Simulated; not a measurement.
Crystal: BaP2Rh2.

```xyz
5
Lattice="-1.9750 1.9750 6.3954 1.9750 -1.9750 6.3954 1.9750 1.9750 -6.3954" Properties=species:S:1:pos:R:3 pbc="T T T"
Ba    0.0000    0.0000    0.0000
Rh    1.9750    0.0000    3.1977
Rh    0.0000    1.9750    3.1977
P     0.0000    0.0000    4.4649
P     0.0000    0.0000    8.3260
```

The cell is a database's computed one.

* Program: an electronic-structure code
* Task: single point
* Functional: PBE
* Potentials or basis: built-in PAW
* Cutoff: 420 eV (not typed: the program's choice for these potentials)
* k mesh: 9 × 9 × 9
* Occupations: fermi-dirac, width 0.05 eV
* Spin: no spin polarisation

On this cell: pressure 1.3 GPa; largest force 0.381 eV/Å; band gap on the k mesh none (metal or under the smearing width).

The same run follows on a disturbed copy (atoms moved at random, drawn with an rms of 0.05 Å):

```
CELL_PARAMETERS angstrom
-1.97503 1.97503 6.39543
1.97503 -1.97503 6.39543
1.97503 1.97503 -6.39543
ATOMIC_POSITIONS crystal
Ba 0.00639 0.00124 0.01075
Rh 0.25840 0.75523 0.51955
Rh 0.75289 0.25395 0.50084
P 0.34754 0.35261 0.99813
P 0.66662 0.64009 0.00207
```

Problem. What does the disturbed cell give?

Solution. The energy (extrapolated to zero smearing) moves by +9.4 meV/atom; pressure 1.4 GPa; largest force 0.711 eV/Å; band gap on the k mesh none (metal or under the smearing width).

Forces on the atoms (eV/Å):
```
Ba  -0.056 -0.025  0.106
Rh  -0.441 -0.307  0.452
Rh  -0.083  0.297 -0.179
P    0.144  0.191  0.161
P    0.435 -0.156 -0.541
```

Stress tensor (GPa, compression positive):
```
 1.10  0.06 -0.50
 0.06  2.12  0.58
-0.50  0.58  1.00
```

Run times: of two timed runs behind this (PBE single point; inputs of 5 atoms), the shorter took 14 s of wall time and the longer 69 s, on 2 threads of Intel Xeon at 2.7 GHz. Launch command: `dft run input.yaml --threads 2 --pin off --max-ram 5120MiB --backend cpu --events-out ev --progress --plain --runs-dir out`. The hosts were shared, so the times are rough. The program was a development build.
